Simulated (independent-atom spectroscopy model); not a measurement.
Electron backscattering and penetration of KOsF₆

Material: KOsF₆, density 4.706 g/cm³ (from a cell in the Crystallography Open Database). Monte Carlo simulation with 6000 electron tracks, free-atom Dirac elastic cross sections and the Joy-Luo stopping power; no straggling, secondaries or channelling.

Input settings:

```yaml
task: "sem"
elements: ["K", "Os", "F"]
counts: [1, 1, 6]
density: 4.706   # g/cm^3
beam_energy: [2, 5, 30]   # keV
tilt: 0   # deg
```

Beam tilt 0° from the normal.

```csv
beam (keV),backscatter coefficient,mean exit energy / beam energy,depth holding 99 % of tracks (nm),median deposition depth (nm),radius holding 90 % of exits (nm)
2,0.28,0.69,60,19,26
5,0.31,0.72,230,71,110
30,0.34,0.72,4000,1200,2100
```

Run: 0.75 s of CPU time on 1 thread of Intel(R) Xeon(R) Processor @ 2.60GHz (shared host), peak memory 0.87 GiB.
